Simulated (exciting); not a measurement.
# TaS2 (P-3m1) in exciting: further runs

One crystal, TaS2, is run at these levels: revPBE+TS, LDA+TS, PBEsol; tasks: real-space fields, optical spectrum, equation of state.

Program: exciting sodium. These are calculated values, not measurements. Logs are shortened: lines on timing, memory, paths and dates and some standing lists are left out, and cuts for length are marked.

## (1) Starting point

The structure is trigonal, space group P-3m1 (No. 164). Conventional cell: a = 3.350 Å, b = 3.350 Å, c = 5.860 Å, α = 90.00°, β = 90.00°, γ = 120.00°. Ta (site symmetry -3m) is surrounded by 6 S at 2.43 Å. S (site symmetry 3m) has 3 Ta at 2.43 Å as nearest neighbours.

## (2) Real-space fields, revPBE+TS

run_exciting.py

```python
import subprocess
import xml.etree.ElementTree as ET
from ase.io import read
from ase.units import Bohr

atoms = read("TaS2.cif")
import spglib
from ase import Atoms
cell, positions, numbers = spglib.find_primitive((atoms.cell[:], atoms.get_scaled_positions(), atoms.numbers), symprec=1e-5)
atoms = Atoms(numbers, cell=cell, scaled_positions=positions, pbc=True)
rmt = {'Ta': 2.3, 'S': 1.9}  # bohr
tasks = """
<groundstate do="fromscratch" ngridk="9 9 5" rgkmax="6.5" gmaxvr="14" lmaxapw="10" lmaxmat="10" lmaxvr="8" xctype="GGA_PBE_R" stype="Methfessel-Paxton 1" swidth="0.00499791" nempty="16" ValenceRelativity="iora*" epsengy="1e-05" epspot="1e-05" maxscl="60" outputlevel="normal" lradstep="2"/>
<properties>
  <chargedensityplot>
    <plot3d>
      <box grid="17 17 30">
        <origin coord="0 0 0"/>
        <point coord="1 0 0"/>
        <point coord="0 1 0"/>
        <point coord="0 0 1"/>
      </box>
    </plot3d>
  </chargedensityplot>
  <elfplot>
    <plot3d>
      <box grid="17 17 30">
        <origin coord="0 0 0"/>
        <point coord="1 0 0"/>
        <point coord="0 1 0"/>
        <point coord="0 0 1"/>
      </box>
    </plot3d>
  </elfplot>
  <exccplot>
    <plot3d>
      <box grid="17 17 30">
        <origin coord="0 0 0"/>
        <point coord="1 0 0"/>
        <point coord="0 1 0"/>
        <point coord="0 0 1"/>
      </box>
    </plot3d>
  </exccplot>
  <TSvdW/>
</properties>
"""

root = ET.Element("input")
ET.SubElement(root, "title").text = "TaS2"
structure = ET.SubElement(root, "structure", speciespath="./", tshift="false")
crystal = ET.SubElement(structure, "crystal", scale="1.0")
for vector in atoms.cell / Bohr:
    ET.SubElement(crystal, "basevect").text = " ".join(f"{x:.12f}" for x in vector)
symbols = atoms.get_chemical_symbols()
for element in dict.fromkeys(symbols):
    species = ET.SubElement(structure, "species", speciesfile=element + ".xml", rmt=str(rmt[element]))
    for symbol, position in zip(symbols, atoms.get_scaled_positions(wrap=False)):
        if symbol == element:
            ET.SubElement(species, "atom", coord=" ".join(f"{x:.12f}" for x in position))
root.extend(ET.fromstring("<tasks>" + tasks + "</tasks>"))
ET.indent(root)
ET.ElementTree(root).write("input.xml")
subprocess.run(["exciting_smp"], check=True)
```

TaS2.cif

```cif
data_TaS2
_cell_length_a 3.35000000
_cell_length_b 3.35000000
_cell_length_c 5.86000000
_cell_angle_alpha 90.00000000
_cell_angle_beta 90.00000000
_cell_angle_gamma 120.00000000
_space_group_name_H-M_alt 'P-3m1'
_space_group_name_Hall '-P 3 2"'
_space_group_IT_number 164
loop_
_space_group_symop_operation_xyz
'x,y,z'
'-x,-y,-z'
'-y,x-y,z'
'y,-x+y,-z'
'-x+y,-x,z'
'x-y,x,-z'
'y,x,-z'
'-y,-x,z'
'x-y,-y,-z'
'-x+y,y,z'
'-x,-x+y,-z'
'x,x-y,z'
loop_
_atom_site_label
_atom_site_type_symbol
_atom_site_symmetry_multiplicity
_atom_site_Wyckoff_symbol
_atom_site_fract_x
_atom_site_fract_y
_atom_site_fract_z
_atom_site_occupancy
Ta1 Ta 1 a 0.0000000000 0.0000000000 0.0000000000 1
S1 S 2 d 0.6666666667 0.3333333333 0.7500000000 1
```

Potentials or basis: all-electron LAPW+lo, shipped species files, valence relativity iora*.

Started as:

```console
$ OMP_NUM_THREADS=1 python run_exciting.py
```

The program printed:

```text
================================================================================
EXCITING SODIUM started
[... 10 lines left out ...]

 Lattice vectors (cartesian) :
      6.3305825216      0.0000000000      0.0000000000
     -3.1652912608      5.4824452844      0.0000000000
      0.0000000000      0.0000000000     11.0737950974

 Reciprocal lattice vectors (cartesian) :
      0.9925129774      0.5730276347     -0.0000000000
      0.0000000000      1.1460552694      0.0000000000
      0.0000000000     -0.0000000000      0.5673922311

 Unit cell volume                           :     384.3390070026
 Brillouin zone volume                      :       0.6453943236

 Species :    1 (Ta)
     parameters loaded from                 :    Ta.xml
     name                                   :    tantalum
     nuclear charge                         :     -73.00000000
     electronic charge                      :      73.00000000
     atomic mass                            :  329847.84330000
     muffin-tin radius                      :       2.30000000
     # of radial points in muffin-tin       :     449

     atomic positions (lattice) :
       1 :   0.00000000  0.00000000  0.00000000

 Species :    2 (S)
     parameters loaded from                 :    S.xml
     name                                   :    sulphur
     nuclear charge                         :     -16.00000000
     electronic charge                      :      16.00000000
     atomic mass                            :   58452.74216000
     muffin-tin radius                      :       1.90000000
     # of radial points in muffin-tin       :     299

     atomic positions (lattice) :
       1 :   0.66666667  0.33333333  0.75000000
       2 :   0.33333333  0.66666667  0.25000000

 Total number of atoms per unit cell        :       3

 Spin treatment                             :    spin-unpolarised

 Number of Bravais lattice symmetries       :      24
 Number of crystal symmetries               :      12

 k-point grid                               :       9    9    5
 Total number of k-points                   :      50
 k-point set is reduced with crystal symmetries

 R^MT_min * |G+k|_max (rgkmax)              :       6.50000000
 Species with R^MT_min                      :       2 (S)
 Maximum |G+k| for APW functions            :       3.42105263
 Maximum |G| for potential and density      :      14.00000000

 G-vector grid sizes                        :      30    30    50
 Total number of G-vectors                  :   17851

 Maximum angular momentum used for
     APW functions                          :      10
     computing H and O matrix elements      :      10
     potential and density                  :       8
     inner part of muffin-tin               :       2

 Total nuclear charge                       :    -105.00000000
 Total electronic charge                    :     105.00000000
 Total core charge                          :      66.00000000
 Total valence charge                       :      39.00000000

 Number of empty states                     :      16
 Total number of valence states             :      36

 Maximum Hamiltonian size                   :     305
 Maximum number of plane-waves              :     270
 Total number of local-orbitals             :      35

 Exchange-correlation type                  :      21
     Revised PBE, Zhang-Yang, Phys. Rev. Lett. 80, 890 (1998)
     Generalised gradient approximation (GGA)

 Smearing scheme                            :    Methfessel-Paxton order 1, Phys. Rev. B 40, 3616 (1989)
 Smearing width                             :       0.00499791

 Using multisecant Broyden potential mixing
[... 16 lines left out ...]
+ SCF iteration number :    1                                                  +
++++++++++++++++++++++++++++++++++++++++++++++++++++++++++++++++++++++++++++++++
 Total energy                               :    -14938.50694008
 _______________________________________________________________
 Fermi energy                               :         0.70856852
 Kinetic energy                             :     19091.75747831
 Coulomb energy                             :    -33690.29486707
 Exchange energy                            :      -334.48133288
 Correlation energy                         :        -5.48821844

 DOS at Fermi energy (states/Ha/cell)       :        60.48001500

 Electron charges :
     core                                   :        66.00000000
     core leakage                           :         0.00226919
     valence                                :        39.00000000
     interstitial                           :        23.87129356
     charge in muffin-tin spheres :
                  atom     1    Ta          :        53.85112882
                  atom     2     S          :        13.63878881
                  atom     3     S          :        13.63878881
     total charge in muffin-tins            :        81.12870644
     total charge                           :       105.00000000

++++++++++++++++++++++++++++++++++++++++++++++++++++++++++++++++++++++++++++++++
+ SCF iteration number :    2                                                  +
++++++++++++++++++++++++++++++++++++++++++++++++++++++++++++++++++++++++++++++++
 Total energy                               :    -16059.10870566
 _______________________________________________________________
 Fermi energy                               :         0.37024688
 Kinetic energy                             :     18416.00159015
 Coulomb energy                             :    -34122.66826278
 Exchange energy                            :      -346.74201368
 Correlation energy                         :        -5.70001935

 DOS at Fermi energy (states/Ha/cell)       :        61.36407327

 Electron charges :
     core                                   :        66.00000000
     core leakage                           :         0.00174160
     valence                                :        39.00000000
     interstitial                           :        11.73482479
     charge in muffin-tin spheres :
                  atom     1    Ta          :        69.18453259
                  atom     2     S          :        12.04032131
                  atom     3     S          :        12.04032131
     total charge in muffin-tins            :        93.26517521
     total charge                           :       105.00000000

 RMS change in effective potential (target) :   1.47173      ( 0.100000E-04)
 Absolute change in total energy   (target) :   1120.60      ( 0.100000E-04)
 Charge distance                   (target) :  0.460547      ( 0.100000E-04)

++++++++++++++++++++++++++++++++++++++++++++++++++++++++++++++++++++++++++++++++
+ SCF iteration number :    3                                                  +
++++++++++++++++++++++++++++++++++++++++++++++++++++++++++++++++++++++++++++++++
 Total energy                               :    -16181.90564276
 _______________________________________________________________
 Fermi energy                               :         0.47462609
 Kinetic energy                             :     18387.74774037
 Coulomb energy                             :    -34215.05877564
 Exchange energy                            :      -348.94826398
 Correlation energy                         :        -5.64634351

 DOS at Fermi energy (states/Ha/cell)       :       122.11443193

 Electron charges :
     core                                   :        66.00000000
     core leakage                           :         0.00129036
     valence                                :        39.00000000
     interstitial                           :        10.60456547
     charge in muffin-tin spheres :
                  atom     1    Ta          :        68.62134550
                  atom     2     S          :        12.88704452
                  atom     3     S          :        12.88704452
     total charge in muffin-tins            :        94.39543453
     total charge                           :       105.00000000
[... 540 lines left out ...]
 Electron charges :
     core                                   :        66.00000000
     core leakage                           :         0.00107712
     valence                                :        39.00000000
     interstitial                           :         9.81741886
     charge in muffin-tin spheres :
                  atom     1    Ta          :        67.48163510
                  atom     2     S          :        13.85047302
                  atom     3     S          :        13.85047302
     total charge in muffin-tins            :        95.18258114
     total charge                           :       105.00000000

 RMS change in effective potential (target) :  0.235544E-08  ( 0.100000E-04)
 Absolute change in total energy   (target) :  0.226833E-05  ( 0.100000E-04)
 Charge distance                   (target) :  0.189640E-08  ( 0.100000E-04)

++++++++++++++++++++++++++++++++++++++++++++++++++++++++++++++++++++++++++++++++
+ SCF iteration number :   23                                                  +
++++++++++++++++++++++++++++++++++++++++++++++++++++++++++++++++++++++++++++++++
 Total energy                               :    -16304.60977174
 _______________________________________________________________
 Fermi energy                               :         0.52742405
 Kinetic energy                             :     18234.18012112
 Coulomb energy                             :    -34185.01817631
 Exchange energy                            :      -348.22294143
 Correlation energy                         :        -5.54877511

 DOS at Fermi energy (states/Ha/cell)       :        51.88210614

 Electron charges :
     core                                   :        66.00000000
     core leakage                           :         0.00107712
     valence                                :        39.00000000
     interstitial                           :         9.81741886
     charge in muffin-tin spheres :
                  atom     1    Ta          :        67.48163510
                  atom     2     S          :        13.85047302
                  atom     3     S          :        13.85047302
     total charge in muffin-tins            :        95.18258114
     total charge                           :       105.00000000

 RMS change in effective potential (target) :  0.218167E-08  ( 0.100000E-04)
 Absolute change in total energy   (target) :  0.688055E-06  ( 0.100000E-04)
 Charge distance                   (target) :  0.780491E-09  ( 0.100000E-04)

++++++++++++++++++++++++++++++++++++++++++++++++++++++++++++++++++++++++++++++++
| Convergency criteria checked for the last 2 iterations                       +
| Convergence targets achieved. Performing final SCF iteration                 +
++++++++++++++++++++++++++++++++++++++++++++++++++++++++++++++++++++++++++++++++
 Total energy                               :    -16304.60977277
 _______________________________________________________________
 Fermi energy                               :         0.52742405
 Kinetic energy                             :     18234.18012074
 Coulomb energy                             :    -34185.01817694
 Exchange energy                            :      -348.22294146
 Correlation energy                         :        -5.54877511

 DOS at Fermi energy (states/Ha/cell)       :        51.88210589

 Electron charges :
     core                                   :        66.00000000
     core leakage                           :         0.00107712
     valence                                :        39.00000000
     interstitial                           :         9.81741885
     charge in muffin-tin spheres :
                  atom     1    Ta          :        67.48163510
                  atom     2     S          :        13.85047302
                  atom     3     S          :        13.85047302
     total charge in muffin-tins            :        95.18258115
     total charge                           :       105.00000000

++++++++++++++++++++++++++++++++++++++++++++++++++++++++++++++++++++++++++++++++
[... 12 lines left out ...]
| EXCITING SODIUM stopped                                                      =
================================================================================
```

Wall time 4.4 min (1 thread of Arm Neoverse V2, shared host); peak memory 0.17 GiB.

The run converged, but a check on its numbers failed (symmetry, net force, bounds or a known fault of this set-up), so they aren't taken as properties of the crystal.

Caveat: the deep levels don't match the atoms' shells, a sign that the basis lost a shell or filled one twice.

(Part 1 of 3 ends here.)
